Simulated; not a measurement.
LaMg, one cell by several methods

```yaml
crystal:
  lattice:
    - [3.96500, 0.00000, 0.00000]
    - [0.00000, 3.96500, 0.00000]
    - [0.00000, 0.00000, 3.96500]
  atoms:
    - { symbol: La, position: [0.50000, 0.50000, 0.50000] }
    - { symbol: Mg, position: [0.00000, 0.00000, 0.00000] }
```

Atoms are numbered in the order listed.

The cell comes from COD entry 9008820, which wasn't checked; take it as a given geometry.

Spin–orbit coupling is left out, though it moves levels of the heavy atoms by tenths of an eV or more.

Methods: DFT, LDA, PAW with the program's default frozen-core files, scalar-relativistic; DFT, LDA, all-electron PAW with datasets made for the crystal, scalar-relativistic; DFT, LDA, all-electron LAPW, scalar-relativistic.

For PAW: a Γ-centred 10×10×10 k mesh, Fermi–Dirac smearing of 0.08 eV, cutoff 420 eV, no spin polarisation; the PAW files were made with PBE, and the program remakes their frozen cores for this functional. The crystal-made all-electron datasets (AE datasets) take a cutoff of 240 eV at this cell. LAPW targets a basis error of 0.25 meV/atom. The runs share mesh, smearing and spin set-up. Plane-wave (PAW) pressures include the program's estimate of the Pulay term.

Stress and pressure are positive in compression.

Levels count from the Fermi level.

| quantity | PAW | AE datasets | LAPW |
| --- | --- | --- | --- |
| pressure (GPa) | -2.73 | -2.71 | -2.71 |
| highest filled level at M (eV) | -0.164 | -0.166 | -0.166 |
| lowest empty level at M (eV) | ? | 0.539 | 0.539 |
| highest filled level at Γ (eV) | -0.562 | -0.564 | -0.564 |
| lowest empty level at Γ (eV) | ? | 1.498 | 1.497 |
| highest filled level at R (eV) | -1.515 | -1.516 | -1.516 |
| lowest empty level at R (eV) | ? | 0.164 | 0.164 |

Problem. What belongs in the row "lowest empty level at R (eV)", column "PAW"?

Solution. 0.156.

Problem. What belongs in the row "lowest empty level at M (eV)", column "PAW"?

Solution. 0.533.

Problem. Give the missing entry: row "lowest empty level at Γ (eV)", column "PAW".

Solution. 1.469.

Cost: 3 timed runs behind this (inputs of 2 atoms) took 12 to 17 s of wall time each, on one thread of Arm Neoverse V2. Launch command: `dft run input.yaml --threads 1 --pin off --max-ram 3072MiB --backend cpu --events-out ev --progress --plain --runs-dir out`. The hosts were shared with other jobs. The program was a development build.
